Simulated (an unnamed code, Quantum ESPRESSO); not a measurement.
This is a calculation of NaNiO2 for Quantum ESPRESSO 7.5. Atoms were shifted at random by some hundredths of an Å from the given cell, which wasn't relaxed again for these runs. 

pw.in

```
&CONTROL
  calculation = 'scf'
  prefix = 'pwscf'
  outdir = './tmp'
  pseudo_dir = './pseudo'
  tprnfor = .true.
  tstress = .true.
  disk_io = 'nowf'
/
&SYSTEM
  ibrav = 0
  nat = 4
  ntyp = 3
  ecutwfc = 45
  ecutrho = 360
  nbnd = 31
  occupations = 'smearing'
  smearing = 'fd'
  degauss = 0.00367493
  nspin = 2
  starting_magnetization(1) = 0.0556
  starting_magnetization(2) = 0
  starting_magnetization(3) = 0
/
&ELECTRONS
  conv_thr = 8d-10
  electron_maxstep = 120
  mixing_beta = 0.3
/
ATOMIC_SPECIES
Ni    58.6934 ni_pbesol_v1.4.uspp.F.UPF
Na    22.9898 na_pbesol_v1.5.uspp.F.UPF
O     15.9990 o_pbesol_v1.2.uspp.F.UPF
CELL_PARAMETERS angstrom
   2.6650000000   -1.4300000000    0.0000000000
   2.6650000000    1.4300000000    0.0000000000
  -1.9576592612    0.0000000000    5.2359975379
ATOMIC_POSITIONS crystal
Ni    -0.0031410000    0.0010700000    0.0016120000
Na     0.5013710000    0.4966160000    0.4960840000
O      0.7377070000    0.6976510000    0.2022740000
O      0.2803290000    0.2943960000    0.7992130000
K_POINTS automatic
11 11 5 0 0 0
```

Potentials or basis: GBRV 1.5 PBEsol.

Launch:

```sh
$ OMP_NUM_THREADS=1 mpirun -n 2 pw.x -nk 2 -in pw.in > pw.out
```

Translate it to the unnamed code. Potentials or basis there: all-electron LAPW, scalar-relativistic.

As run (cutoffs and basis follow the program's own potentials, and thresholds, step limits or extra output files can differ):

input.yaml

```yaml
crystal:
  lattice:
    - [2.665, -1.43, 0.0]
    - [2.665, 1.43, 0.0]
    - [-1.9576592612, 0.0, 5.2359975379]
  atoms:
    - { symbol: Ni, position: [-0.003141, 0.00107, 0.001612], spin: 1.0 }
    - { symbol: Na, position: [0.501371, 0.496616, 0.496084] }
    - { symbol: O, position: [0.737707, 0.697651, 0.202274] }
    - { symbol: O, position: [0.280329, 0.294396, 0.799213] }
kpoints:
  mp_grid: { grid: [11, 11, 5] }
scf:
  occupations: { method: fermi_dirac, width: 0.05 }
hamiltonian:
  xc: pbesol
  pseudopotentials: { kind: all_electron, lapw: { basis_error: 0.001 } }
magnetization:
  spin_polarized: true
output:
  forces: true
  stress: true
  eigenvalues: true
  populations: true
```

Potentials or basis: all-electron LAPW, scalar-relativistic.

The run is started by

```console
$ dft run input.yaml --threads 4 --pin off --max-ram 12288MiB --backend cpu --events-out ev --progress --plain --runs-dir out
```

Both were run:

|  | Quantum ESPRESSO | unnamed code |
| --- | --- | --- |
| Pressure | -4.5 GPa | -5.2 GPa |
| Largest force | 1.019 eV/Å | 0.996 eV/Å |
| Net moment | 1.00 μB per cell | 1.00 μB per cell |
| Absolute moment | 1.03 μB per cell | 1.03 μB per cell |

Where the unnamed code's input types no cutoff or centring, it takes its own default and a Γ-centred mesh.

The magnetic state is the one that the start led to; the real crystal's order can differ.

The undisturbed cell isn't at this level's minimum, so the move can lower the energy.

Pressure is positive in compression.

Wall-clock times with 4 atoms in the input: PBEsol single point in the unnamed code, 4.3 min on 4 threads of Intel Xeon Platinum 8259CL (Skylake/Cascade Lake). Each time covers all that its run computed. The hosts were shared, so the times are rough. The unnamed code was a development build.
